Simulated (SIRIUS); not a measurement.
# Sn (Fd-3m) in SIRIUS: notebook, part 2 of 2

SIRIUS 7.12.0. Earlier steps stand in the parts before.

## Step 4: Equation of state, BLYP, 33.13 Å³/atom (volume scaled by 0.98)

sirius.json reads:

```json
{
  "control": {
    "processing_unit": "cpu",
    "std_evp_solver_name": "lapack",
    "gen_evp_solver_name": "lapack",
    "verbosity": 2,
    "print_forces": false,
    "ortho_rf": true,
    "use_second_variation": true,
    "rmt_max": 3.0,
    "num_bands_to_print": 24,
    "save_wf": true
  },
  "parameters": {
    "electronic_structure_method": "full_potential_lapwlo",
    "xc_functionals": ["XC_GGA_X_B88", "XC_GGA_C_LYP"],
    "core_relativity": "dirac",
    "valence_relativity": "iora",
    "num_fv_states": 29,
    "smearing": "fermi_dirac",
    "smearing_width": 0.0018374661,
    "pw_cutoff": 20,
    "gk_cutoff": 3.31,
    "lmax_apw": 10,
    "lmax_rho": 8,
    "lmax_pot": 8,
    "num_mag_dims": 0,
    "auto_rmt": 0,
    "ngridk": [7, 7, 7],
    "shiftk": [0, 0, 0],
    "num_dft_iter": 80,
    "energy_tol": 1e-07,
    "density_tol": 1e-05,
    "use_symmetry": true
  },
  "settings": {"tol_ne": 1e-10},
  "iterative_solver": {"type": "exact"},
  "mixer": {"type": "anderson", "beta": 0.5, "max_history": 8},
  "unit_cell": {
    "lattice_vectors": [[0.0, 6.0691235237, 6.0691235237], [6.0691235237, 0.0, 6.0691235237], [6.0691235237, 6.0691235237, 0.0]],
    "atom_types": ["Sn"],
    "atom_files": {"Sn": "Sn.json"},
    "atoms": {"Sn": [[0.75, 0.75, 0.75], [0.5, 0.5, 0.5]]}
  }
}
```

Sn.json reads:

```json
{
  "name": "tin",
  "symbol": "Sn",
  "number": 50,
  "mass": 118.71,
  "rmin": 1e-06,
  "rmt": 2.54,
  "nrmt": 800,
  "rinf": 17.22,
  "core": "1s2s2p3s3p3d",
  "valence": [
    {"basis": [{"enu": -0.03, "dme": 0, "n": 0, "auto": 0}, {"enu": -0.03, "dme": 1, "n": 0, "auto": 0}]},
    {"l": 0, "n": 1, "basis": [{"enu": -0.007, "dme": 0, "n": 0, "auto": 0}]},
    {"l": 1, "n": 2, "basis": [{"enu": 0.07, "dme": 0, "n": 0, "auto": 0}]},
    {"l": 2, "n": 3, "basis": [{"enu": 0.07, "dme": 0, "n": 0, "auto": 0}]},
    {"l": 3, "n": 4, "basis": [{"enu": 0.07, "dme": 0, "n": 0, "auto": 0}]}
  ],
  "lo": [
    {
      "l": 0,
      "basis": [{"enu": -0.007, "dme": 0, "n": 0, "auto": 0}, {"enu": -0.007, "dme": 1, "n": 0, "auto": 0}]
    },
    {
      "l": 0,
      "basis": [{"enu": -4.6845, "dme": 0, "n": 4, "auto": 1}, {"enu": -4.6845, "dme": 1, "n": 4, "auto": 1}]
    },
    {
      "l": 0,
      "basis": [{"enu": -4.6845, "dme": 1, "n": 4, "auto": 1}, {"enu": -0.007, "dme": 0, "n": 0, "auto": 0}]
    },
    {
      "l": 0,
      "basis": [{"enu": -0.007, "dme": 0, "n": 0, "auto": 0}, {"enu": 2.473, "dme": 0, "n": 0, "auto": 0}]
    },
    {"l": 1, "basis": [{"enu": 0.07, "dme": 0, "n": 0, "auto": 0}, {"enu": 0.07, "dme": 1, "n": 0, "auto": 0}]},
    {
      "l": 1,
      "basis": [{"enu": -3.0743, "dme": 0, "n": 4, "auto": 1}, {"enu": -3.0743, "dme": 1, "n": 4, "auto": 1}]
    },
    {
      "l": 1,
      "basis": [{"enu": -3.0743, "dme": 1, "n": 4, "auto": 1}, {"enu": 0.07, "dme": 0, "n": 0, "auto": 0}]
    },
    {"l": 1, "basis": [{"enu": 0.07, "dme": 0, "n": 0, "auto": 0}, {"enu": 2.922, "dme": 0, "n": 0, "auto": 0}]},
    {"l": 2, "basis": [{"enu": 0.07, "dme": 0, "n": 0, "auto": 0}, {"enu": 0.07, "dme": 1, "n": 0, "auto": 0}]},
    {
      "l": 2,
      "basis": [{"enu": -0.7416, "dme": 0, "n": 4, "auto": 1}, {"enu": -0.7416, "dme": 1, "n": 4, "auto": 1}]
    },
    {
      "l": 2,
      "basis": [{"enu": -0.7416, "dme": 1, "n": 4, "auto": 1}, {"enu": 0.07, "dme": 0, "n": 0, "auto": 0}]
    },
    {"l": 2, "basis": [{"enu": 0.07, "dme": 0, "n": 0, "auto": 0}, {"enu": 3.294, "dme": 0, "n": 0, "auto": 0}]},
    {"l": 3, "basis": [{"enu": 0.07, "dme": 0, "n": 0, "auto": 0}, {"enu": 0.07, "dme": 1, "n": 0, "auto": 0}]},
    {"l": 3, "basis": [{"enu": 0.07, "dme": 0, "n": 0, "auto": 0}, {"enu": 2.767, "dme": 0, "n": 0, "auto": 0}]}
  ],
  "free_atom": [... radial grid and density of the free atom, the start of the SCF ...]
}
```

sirius_start.json reads:

```json
{
  "control": {
    "processing_unit": "cpu",
    "std_evp_solver_name": "lapack",
    "gen_evp_solver_name": "lapack",
    "verbosity": 1,
    "print_forces": false,
    "ortho_rf": true,
    "use_second_variation": true,
    "rmt_max": 3.0,
    "num_bands_to_print": 24,
    "save_wf": false
  },
  "parameters": {
    "electronic_structure_method": "full_potential_lapwlo",
    "xc_functionals": ["XC_LDA_X", "XC_LDA_C_PW"],
    "core_relativity": "dirac",
    "valence_relativity": "iora",
    "num_fv_states": 29,
    "smearing": "fermi_dirac",
    "smearing_width": 0.0055123983,
    "pw_cutoff": 20,
    "gk_cutoff": 2.65,
    "lmax_apw": 10,
    "lmax_rho": 8,
    "lmax_pot": 8,
    "num_mag_dims": 0,
    "auto_rmt": 0,
    "ngridk": [3, 3, 3],
    "shiftk": [0, 0, 0],
    "num_dft_iter": 30,
    "energy_tol": 0.01,
    "density_tol": 0.05,
    "use_symmetry": true
  },
  "settings": {"tol_ne": 1e-10},
  "iterative_solver": {"type": "exact"},
  "mixer": {"type": "anderson", "beta": 0.5, "max_history": 8},
  "unit_cell": {
    "lattice_vectors": [[0.0, 6.0691235237, 6.0691235237], [6.0691235237, 0.0, 6.0691235237], [6.0691235237, 6.0691235237, 0.0]],
    "atom_types": ["Sn"],
    "atom_files": {"Sn": "Sn.json"},
    "atoms": {"Sn": [[0.75, 0.75, 0.75], [0.5, 0.5, 0.5]]}
  }
}
```

Launch:

```bash
> OMP_NUM_THREADS=1 sirius.scf --input=sirius_start.json --output=start.json
> OMP_NUM_THREADS=1 sirius.scf --input=sirius.json --output=output.json --task=1
```

The run converged. Its results:

```
Free energy                                       : -336315.7029 eV
Band gap on the k mesh                            : none (metal or under the smearing width)
All electrons inside the program's atomic spheres : Sn 48.14 (radii Sn 2.54 bohr)
```

## Step 5: Equation of state, BLYP, 33.80 Å³/atom

sirius.json, as its differences from that of step 4:

```diff
@@ -39,3 +39,3 @@
   "unit_cell": {
-    "lattice_vectors": [[0.0, 6.0691235237, 6.0691235237], [6.0691235237, 0.0, 6.0691235237], [6.0691235237, 6.0691235237, 0.0]],
+    "lattice_vectors": [[0.0, 6.110132359, 6.110132359], [6.110132359, 0.0, 6.110132359], [6.110132359, 6.110132359, 0.0]],
     "atom_types": ["Sn"],
```

Sn.json reads:

```json
{
  "name": "tin",
  "symbol": "Sn",
  "number": 50,
  "mass": 118.71,
  "rmin": 1e-06,
  "rmt": 2.54,
  "nrmt": 800,
  "rinf": 17.22,
  "core": "1s2s2p3s3p3d",
  "valence": [
    {"basis": [{"enu": -0.04, "dme": 0, "n": 0, "auto": 0}, {"enu": -0.04, "dme": 1, "n": 0, "auto": 0}]},
    {"l": 0, "n": 1, "basis": [{"enu": -0.017, "dme": 0, "n": 0, "auto": 0}]},
    {"l": 1, "n": 2, "basis": [{"enu": 0.06, "dme": 0, "n": 0, "auto": 0}]},
    {"l": 2, "n": 3, "basis": [{"enu": 0.06, "dme": 0, "n": 0, "auto": 0}]},
    {"l": 3, "n": 4, "basis": [{"enu": 0.06, "dme": 0, "n": 0, "auto": 0}]}
  ],
  "lo": [
    {
      "l": 0,
      "basis": [{"enu": -0.017, "dme": 0, "n": 0, "auto": 0}, {"enu": -0.017, "dme": 1, "n": 0, "auto": 0}]
    },
    {
      "l": 0,
      "basis": [{"enu": -4.6945, "dme": 0, "n": 4, "auto": 1}, {"enu": -4.6945, "dme": 1, "n": 4, "auto": 1}]
    },
    {
      "l": 0,
      "basis": [{"enu": -4.6945, "dme": 1, "n": 4, "auto": 1}, {"enu": -0.017, "dme": 0, "n": 0, "auto": 0}]
    },
    {
      "l": 0,
      "basis": [{"enu": -0.017, "dme": 0, "n": 0, "auto": 0}, {"enu": 2.463, "dme": 0, "n": 0, "auto": 0}]
    },
    {"l": 1, "basis": [{"enu": 0.06, "dme": 0, "n": 0, "auto": 0}, {"enu": 0.06, "dme": 1, "n": 0, "auto": 0}]},
    {
      "l": 1,
      "basis": [{"enu": -3.0843, "dme": 0, "n": 4, "auto": 1}, {"enu": -3.0843, "dme": 1, "n": 4, "auto": 1}]
    },
    {
      "l": 1,
      "basis": [{"enu": -3.0843, "dme": 1, "n": 4, "auto": 1}, {"enu": 0.06, "dme": 0, "n": 0, "auto": 0}]
    },
    {"l": 1, "basis": [{"enu": 0.06, "dme": 0, "n": 0, "auto": 0}, {"enu": 2.912, "dme": 0, "n": 0, "auto": 0}]},
    {"l": 2, "basis": [{"enu": 0.06, "dme": 0, "n": 0, "auto": 0}, {"enu": 0.06, "dme": 1, "n": 0, "auto": 0}]},
    {
      "l": 2,
      "basis": [{"enu": -0.7516, "dme": 0, "n": 4, "auto": 1}, {"enu": -0.7516, "dme": 1, "n": 4, "auto": 1}]
    },
    {
      "l": 2,
      "basis": [{"enu": -0.7516, "dme": 1, "n": 4, "auto": 1}, {"enu": 0.06, "dme": 0, "n": 0, "auto": 0}]
    },
    {"l": 2, "basis": [{"enu": 0.06, "dme": 0, "n": 0, "auto": 0}, {"enu": 3.284, "dme": 0, "n": 0, "auto": 0}]},
    {"l": 3, "basis": [{"enu": 0.06, "dme": 0, "n": 0, "auto": 0}, {"enu": 0.06, "dme": 1, "n": 0, "auto": 0}]},
    {"l": 3, "basis": [{"enu": 0.06, "dme": 0, "n": 0, "auto": 0}, {"enu": 2.757, "dme": 0, "n": 0, "auto": 0}]}
  ],
  "free_atom": [... radial grid and density of the free atom, the start of the SCF ...]
}
```

sirius_start.json, as its differences from that of step 4:

```diff
@@ -39,3 +39,3 @@
   "unit_cell": {
-    "lattice_vectors": [[0.0, 6.0691235237, 6.0691235237], [6.0691235237, 0.0, 6.0691235237], [6.0691235237, 6.0691235237, 0.0]],
+    "lattice_vectors": [[0.0, 6.110132359, 6.110132359], [6.110132359, 0.0, 6.110132359], [6.110132359, 6.110132359, 0.0]],
     "atom_types": ["Sn"],
```

Launch:

```bash
> OMP_NUM_THREADS=1 sirius.scf --input=sirius_start.json --output=start.json
> OMP_NUM_THREADS=1 sirius.scf --input=sirius.json --output=output.json --task=1
```

It converged, with:

```
Free energy                                       : -336315.7621 eV
Band gap on the k mesh                            : none (metal or under the smearing width)
All electrons inside the program's atomic spheres : Sn 48.12 (radii Sn 2.54 bohr)
```

## Step 6: Equation of state, BLYP, 34.48 Å³/atom (volume scaled by 1.02)

sirius.json, as its differences from that of step 5:

```diff
@@ -39,3 +39,3 @@
   "unit_cell": {
-    "lattice_vectors": [[0.0, 6.110132359, 6.110132359], [6.110132359, 0.0, 6.110132359], [6.110132359, 6.110132359, 0.0]],
+    "lattice_vectors": [[0.0, 6.1505979911, 6.1505979911], [6.1505979911, 0.0, 6.1505979911], [6.1505979911, 6.1505979911, 0.0]],
     "atom_types": ["Sn"],
```

Sn.json is that of step 5.

sirius_start.json, as its differences from that of step 5:

```diff
@@ -39,3 +39,3 @@
   "unit_cell": {
-    "lattice_vectors": [[0.0, 6.110132359, 6.110132359], [6.110132359, 0.0, 6.110132359], [6.110132359, 6.110132359, 0.0]],
+    "lattice_vectors": [[0.0, 6.1505979911, 6.1505979911], [6.1505979911, 0.0, 6.1505979911], [6.1505979911, 6.1505979911, 0.0]],
     "atom_types": ["Sn"],
```

Potentials or basis: all-electron FP-LAPW, apw+lo standard.

Launch:

```bash
> OMP_NUM_THREADS=1 sirius.scf --input=sirius_start.json --output=start.json
> OMP_NUM_THREADS=1 sirius.scf --input=sirius.json --output=output.json --task=1
```

It converged, with:

```yaml
Free_energy: -336315.8116 eV
Band_gap_on_the_k_mesh: none (metal or under the smearing width)
All_electrons_inside_the_program's_atomic_spheres: Sn 48.10 (radii Sn 2.54 bohr)
```

## Step 7: Equation of state, BLYP, 35.16 Å³/atom (volume scaled by 1.04)

sirius.json, as its differences from that of step 6:

```diff
@@ -39,3 +39,3 @@
   "unit_cell": {
-    "lattice_vectors": [[0.0, 6.1505979911, 6.1505979911], [6.1505979911, 0.0, 6.1505979911], [6.1505979911, 6.1505979911, 0.0]],
+    "lattice_vectors": [[0.0, 6.1905380581, 6.1905380581], [6.1905380581, 0.0, 6.1905380581], [6.1905380581, 6.1905380581, 0.0]],
     "atom_types": ["Sn"],
```

Sn.json reads:

```json
{
  "name": "tin",
  "symbol": "Sn",
  "number": 50,
  "mass": 118.71,
  "rmin": 1e-06,
  "rmt": 2.54,
  "nrmt": 800,
  "rinf": 17.22,
  "core": "1s2s2p3s3p3d",
  "valence": [
    {"basis": [{"enu": -0.05, "dme": 0, "n": 0, "auto": 0}, {"enu": -0.05, "dme": 1, "n": 0, "auto": 0}]},
    {"l": 0, "n": 1, "basis": [{"enu": -0.027, "dme": 0, "n": 0, "auto": 0}]},
    {"l": 1, "n": 2, "basis": [{"enu": 0.05, "dme": 0, "n": 0, "auto": 0}]},
    {"l": 2, "n": 3, "basis": [{"enu": 0.05, "dme": 0, "n": 0, "auto": 0}]},
    {"l": 3, "n": 4, "basis": [{"enu": 0.05, "dme": 0, "n": 0, "auto": 0}]}
  ],
  "lo": [
    {
      "l": 0,
      "basis": [{"enu": -0.027, "dme": 0, "n": 0, "auto": 0}, {"enu": -0.027, "dme": 1, "n": 0, "auto": 0}]
    },
    {
      "l": 0,
      "basis": [{"enu": -4.7045, "dme": 0, "n": 4, "auto": 1}, {"enu": -4.7045, "dme": 1, "n": 4, "auto": 1}]
    },
    {
      "l": 0,
      "basis": [{"enu": -4.7045, "dme": 1, "n": 4, "auto": 1}, {"enu": -0.027, "dme": 0, "n": 0, "auto": 0}]
    },
    {
      "l": 0,
      "basis": [{"enu": -0.027, "dme": 0, "n": 0, "auto": 0}, {"enu": 2.453, "dme": 0, "n": 0, "auto": 0}]
    },
    {"l": 1, "basis": [{"enu": 0.05, "dme": 0, "n": 0, "auto": 0}, {"enu": 0.05, "dme": 1, "n": 0, "auto": 0}]},
    {
      "l": 1,
      "basis": [{"enu": -3.0943, "dme": 0, "n": 4, "auto": 1}, {"enu": -3.0943, "dme": 1, "n": 4, "auto": 1}]
    },
    {
      "l": 1,
      "basis": [{"enu": -3.0943, "dme": 1, "n": 4, "auto": 1}, {"enu": 0.05, "dme": 0, "n": 0, "auto": 0}]
    },
    {"l": 1, "basis": [{"enu": 0.05, "dme": 0, "n": 0, "auto": 0}, {"enu": 2.902, "dme": 0, "n": 0, "auto": 0}]},
    {"l": 2, "basis": [{"enu": 0.05, "dme": 0, "n": 0, "auto": 0}, {"enu": 0.05, "dme": 1, "n": 0, "auto": 0}]},
    {
      "l": 2,
      "basis": [{"enu": -0.7616, "dme": 0, "n": 4, "auto": 1}, {"enu": -0.7616, "dme": 1, "n": 4, "auto": 1}]
    },
    {
      "l": 2,
      "basis": [{"enu": -0.7616, "dme": 1, "n": 4, "auto": 1}, {"enu": 0.05, "dme": 0, "n": 0, "auto": 0}]
    },
    {"l": 2, "basis": [{"enu": 0.05, "dme": 0, "n": 0, "auto": 0}, {"enu": 3.274, "dme": 0, "n": 0, "auto": 0}]},
    {"l": 3, "basis": [{"enu": 0.05, "dme": 0, "n": 0, "auto": 0}, {"enu": 0.05, "dme": 1, "n": 0, "auto": 0}]},
    {"l": 3, "basis": [{"enu": 0.05, "dme": 0, "n": 0, "auto": 0}, {"enu": 2.747, "dme": 0, "n": 0, "auto": 0}]}
  ],
  "free_atom": [... radial grid and density of the free atom, the start of the SCF ...]
}
```

sirius_start.json, as its differences from that of step 6:

```diff
@@ -39,3 +39,3 @@
   "unit_cell": {
-    "lattice_vectors": [[0.0, 6.1505979911, 6.1505979911], [6.1505979911, 0.0, 6.1505979911], [6.1505979911, 6.1505979911, 0.0]],
+    "lattice_vectors": [[0.0, 6.1905380581, 6.1905380581], [6.1905380581, 0.0, 6.1905380581], [6.1905380581, 6.1905380581, 0.0]],
     "atom_types": ["Sn"],
```

Launch:

```bash
> OMP_NUM_THREADS=1 sirius.scf --input=sirius_start.json --output=start.json
> OMP_NUM_THREADS=1 sirius.scf --input=sirius.json --output=output.json --task=1
```

It converged, with:

| Property | Result |
| --- | --- |
| Free energy | -336315.8527 eV |
| Band gap on the k mesh | none (metal or under the smearing width) |
| All electrons inside the program's atomic spheres | Sn 48.09 (radii Sn 2.54 bohr) |

## Step 8: Equation of state, BLYP, 35.83 Å³/atom (volume scaled by 1.06)

sirius.json, as its differences from that of step 7:

```diff
@@ -39,3 +39,3 @@
   "unit_cell": {
-    "lattice_vectors": [[0.0, 6.1905380581, 6.1905380581], [6.1905380581, 0.0, 6.1905380581], [6.1905380581, 6.1905380581, 0.0]],
+    "lattice_vectors": [[0.0, 6.2299693, 6.2299693], [6.2299693, 0.0, 6.2299693], [6.2299693, 6.2299693, 0.0]],
     "atom_types": ["Sn"],
```

Sn.json reads:

```json
{
  "name": "tin",
  "symbol": "Sn",
  "number": 50,
  "mass": 118.71,
  "rmin": 1e-06,
  "rmt": 2.54,
  "nrmt": 800,
  "rinf": 17.22,
  "core": "1s2s2p3s3p3d",
  "valence": [
    {"basis": [{"enu": -0.06, "dme": 0, "n": 0, "auto": 0}, {"enu": -0.06, "dme": 1, "n": 0, "auto": 0}]},
    {"l": 0, "n": 1, "basis": [{"enu": -0.037, "dme": 0, "n": 0, "auto": 0}]},
    {"l": 1, "n": 2, "basis": [{"enu": 0.04, "dme": 0, "n": 0, "auto": 0}]},
    {"l": 2, "n": 3, "basis": [{"enu": 0.04, "dme": 0, "n": 0, "auto": 0}]},
    {"l": 3, "n": 4, "basis": [{"enu": 0.04, "dme": 0, "n": 0, "auto": 0}]}
  ],
  "lo": [
    {
      "l": 0,
      "basis": [{"enu": -0.037, "dme": 0, "n": 0, "auto": 0}, {"enu": -0.037, "dme": 1, "n": 0, "auto": 0}]
    },
    {
      "l": 0,
      "basis": [{"enu": -4.7145, "dme": 0, "n": 4, "auto": 1}, {"enu": -4.7145, "dme": 1, "n": 4, "auto": 1}]
    },
    {
      "l": 0,
      "basis": [{"enu": -4.7145, "dme": 1, "n": 4, "auto": 1}, {"enu": -0.037, "dme": 0, "n": 0, "auto": 0}]
    },
    {
      "l": 0,
      "basis": [{"enu": -0.037, "dme": 0, "n": 0, "auto": 0}, {"enu": 2.443, "dme": 0, "n": 0, "auto": 0}]
    },
    {"l": 1, "basis": [{"enu": 0.04, "dme": 0, "n": 0, "auto": 0}, {"enu": 0.04, "dme": 1, "n": 0, "auto": 0}]},
    {
      "l": 1,
      "basis": [{"enu": -3.1043, "dme": 0, "n": 4, "auto": 1}, {"enu": -3.1043, "dme": 1, "n": 4, "auto": 1}]
    },
    {
      "l": 1,
      "basis": [{"enu": -3.1043, "dme": 1, "n": 4, "auto": 1}, {"enu": 0.04, "dme": 0, "n": 0, "auto": 0}]
    },
    {"l": 1, "basis": [{"enu": 0.04, "dme": 0, "n": 0, "auto": 0}, {"enu": 2.892, "dme": 0, "n": 0, "auto": 0}]},
    {"l": 2, "basis": [{"enu": 0.04, "dme": 0, "n": 0, "auto": 0}, {"enu": 0.04, "dme": 1, "n": 0, "auto": 0}]},
    {
      "l": 2,
      "basis": [{"enu": -0.7716, "dme": 0, "n": 4, "auto": 1}, {"enu": -0.7716, "dme": 1, "n": 4, "auto": 1}]
    },
    {
      "l": 2,
      "basis": [{"enu": -0.7716, "dme": 1, "n": 4, "auto": 1}, {"enu": 0.04, "dme": 0, "n": 0, "auto": 0}]
    },
    {"l": 2, "basis": [{"enu": 0.04, "dme": 0, "n": 0, "auto": 0}, {"enu": 3.264, "dme": 0, "n": 0, "auto": 0}]},
    {"l": 3, "basis": [{"enu": 0.04, "dme": 0, "n": 0, "auto": 0}, {"enu": 0.04, "dme": 1, "n": 0, "auto": 0}]},
    {"l": 3, "basis": [{"enu": 0.04, "dme": 0, "n": 0, "auto": 0}, {"enu": 2.737, "dme": 0, "n": 0, "auto": 0}]}
  ],
  "free_atom": [... radial grid and density of the free atom, the start of the SCF ...]
}
```

sirius_start.json, as its differences from that of step 7:

```diff
@@ -39,3 +39,3 @@
   "unit_cell": {
-    "lattice_vectors": [[0.0, 6.1905380581, 6.1905380581], [6.1905380581, 0.0, 6.1905380581], [6.1905380581, 6.1905380581, 0.0]],
+    "lattice_vectors": [[0.0, 6.2299693, 6.2299693], [6.2299693, 0.0, 6.2299693], [6.2299693, 6.2299693, 0.0]],
     "atom_types": ["Sn"],
```

Launch:

```bash
> OMP_NUM_THREADS=1 sirius.scf --input=sirius_start.json --output=start.json
> OMP_NUM_THREADS=1 sirius.scf --input=sirius.json --output=output.json --task=1
```

Results (log left out):

```yaml
Free_energy: -336315.8855 eV
Band_gap_on_the_k_mesh: none (metal or under the smearing width)
All_electrons_inside_the_program's_atomic_spheres: Sn 48.07 (radii Sn 2.54 bohr)
```

## Step 9: Equation of state, BLYP

Potentials or basis: all-electron FP-LAPW, apw+lo standard.

This step only gathers the single runs of the series.

Results:

```yaml
Equilibrium_volume: outside the volumes run
```

Energy against volume, from the lowest point:
```tsv
volume (Å³/atom)	energy (meV/atom)
31.775	167.27
32.451	125.86
33.127	91.26
33.803	61.69
34.479	36.94
35.155	16.41
35.831	0.00
```

Caveat: the minimum lies near or beyond the end of the volumes run.
